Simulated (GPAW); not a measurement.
Runs of GPAW 26.7.0 on SiC (Moissanite 3C). Symmetry: F-43m, No. 216, cubic system. Conventional cell: a = 4.358 Å, b = 4.358 Å, c = 4.358 Å, α = 90.00°, β = 90.00°, γ = 90.00°. Si (site symmetry -43m) has 4 C at 1.89 Å as nearest neighbours. Around C (site symmetry -43m) lie 4 Si at 1.89 Å. 

```tsv
level	potentials or basis	cell	target pressure	gap on the mesh (eV)	pressure (GPa)	relaxed volume (Å³/atom)
PBE	GPAW PAW data sets (gpaw-data 1.2.1), pw	relaxed to 30 GPa	30 GPa	1.26	29.9	-
PBEsol	PAW data sets generated in the run's folder for this functional, pw	relaxed	-	1.24	0.0	10.39
PBE	GPAW PAW data sets (gpaw-data 1.2.1), pw	relaxed to 10 GPa	10 GPa	1.33	10.1	-
RPBE	the program's PAW data sets (release 1.2.1) made for this functional, pw	relaxed	-	1.39	0.2	10.71
PBE	GPAW PAW data sets (gpaw-data 1.2.1), pw	relaxed to 2 GPa	2 GPa	1.36	2.0	-
PBE	GPAW PAW data sets (gpaw-data 1.2.1), pw	relaxed	-	1.37	0.1	(b)
PBE	GPAW PAW data sets (gpaw-data 1.2.1), pw	relaxed to 20 GPa	20 GPa	1.29	20.0	-
LDA	the program's PAW data sets (release 1.2.1) made for this functional, pw	relaxed	-	1.30	0.0	10.19
PBE	GPAW PAW data sets (gpaw-data 1.2.1), pw	relaxed to 5 GPa	5 GPa	(a)	5.0	-
```

Alike in all rows: task relaxation of cell and atoms; no spin polarisation; k mesh 10 × 10 × 10; cutoff (eV) 800; smearing fermi-dirac 0.05 eV.

Fill in the values left out.

(a) 1.35; (b) 10.56.

Caveats: the real-space grid changes only in steps as the cell moves.

A k mesh can miss the band edges.

Wall time of the runs with 2 atoms in the input: LDA cell relaxation, 26 s; PBEsol cell relaxation, 27 s; PBE cell relaxation (6 runs), 25 to 28 s each; RPBE cell relaxation, 28 s. They ran on one thread of Arm Neoverse V2. Each time covers all that its run computed. The hosts were shared with other jobs, which can slow a run.
